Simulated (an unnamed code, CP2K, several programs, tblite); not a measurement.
Energy against volume for a 5-atom cell of CaMg₂Bi₂ (P-3m1) from a materials database, at fixed shape and fractional coordinates, computed by several methods (PBE and r2SCAN, where shown, with plane waves in the unnamed code); the cell shown is that of r2SCAN. With free coordinates or axes held, a curve is too stiff, and on another method's shape its minimum isn't the method's own volume. Space group P-3m1 (No. 164), trigonal; a = 4.752 Å, c = 7.700 Å in the conventional setting, 30.12 Å³ an atom. Around Ca lie 6 Bi at 3.32 Å; around Mg lie 4 Bi at 2.92–2.97 Å; around Bi lie 4 Mg at 2.92–2.97 Å and 3 Ca at 3.32 Å. (Simulation; spin polarisation is off.) Energies count from each curve's lowest point; fits are third-order Birch-Murnaghan.

```cif
data_structure
_symmetry_space_group_name_H-M 'P 1'
_symmetry_Int_Tables_number 1
_cell_length_a 4.7522
_cell_length_b 4.7522
_cell_length_c 7.6999
_cell_angle_alpha 90.000
_cell_angle_beta 90.000
_cell_angle_gamma 120.000
_cell_volume 150.59
loop_
_atom_site_label
_atom_site_type_symbol
_atom_site_fract_x
_atom_site_fract_y
_atom_site_fract_z
_atom_site_occupancy
Ca1 Ca 0.00000 0.00000 0.00000 1
Mg1 Mg 0.66667 0.33333 0.37172 1
Mg2 Mg 0.33333 0.66667 0.62828 1
Bi1 Bi 0.33333 0.66667 0.24205 1
Bi2 Bi 0.66667 0.33333 0.75795 1
```

**Question.** GFN2-xTB (tblite), on the shape of the cell shown, as a cluster of 40 atoms at the zone centre, gives
```csv
V (Å³/atom),E (meV/atom)
26.505,94.19
28.312,37.43
30.119,7.66
31.926,0.00
33.733,8.13
```
This method gives a far smaller gap than DFT in a full basis, or none.
What equilibrium volume and bulk modulus follow?

**Answer.** V₀ = 31.83 Å³ an atom and B₀ = 26 GPa.

**Question.** r2SCAN, on the shape of its own relaxed cell, gives
```
V (Å³/atom)  E (meV/atom)
     28.312         15.21
     29.215          3.60
     30.119          0.00
     31.023          3.26
     31.926         12.40
```
What equilibrium volume and bulk modulus follow?

**Answer.** V₀ = 30.12 Å³ an atom and B₀ = 40 GPa.

**Question.** PBE, on the shape of its own relaxed cell, gives
```tsv
V (Å³/atom)	E (meV/atom)
28.886	13.80
29.808	3.22
30.730	0.00
31.652	3.10
32.574	11.60
```
What equilibrium volume and bulk modulus follow?

**Answer.** V₀ = 30.72 Å³ an atom and B₀ = 37 GPa.

PBE/DZVP (CP2K), on the shape of the cell shown:

| V (Å³/atom) | E (meV/atom) |
| --- | --- |
| 26.505 | 103.11 |
| 28.312 | 34.28 |
| 30.119 | 0.91 |
| 31.926 | 0.00 |
| 33.733 | 14.67 |

The points scatter about a smooth fit, so no fit is quoted.

PBE/SZV (CP2K), on the shape of the cell shown:
```csv
V (Å³/atom),E (meV/atom)
26.505,239.35
28.312,135.32
30.119,67.54
31.926,28.44
33.733,0.00
```
The lowest point is an end point, so the minimum isn't bracketed.

Spin-orbit coupling is left out; in compounds of Pb, Bi, Tl or Hg it can lower a gap by up to about 1 eV, split its edges or invert the bands.

Wall-clock times, where recorded: PBE single point in the unnamed code (5 runs, 5 atoms), 4.1 to 4.6 s each on 2 threads; r2SCAN single point in the unnamed code (5 runs, 5 atoms), 9 to 11 s each on 2 threads. They ran on Arm Neoverse V1. The times give a sense of scale, and aren't a controlled comparison. The hosts were shared with other jobs. The unnamed code was a development build.
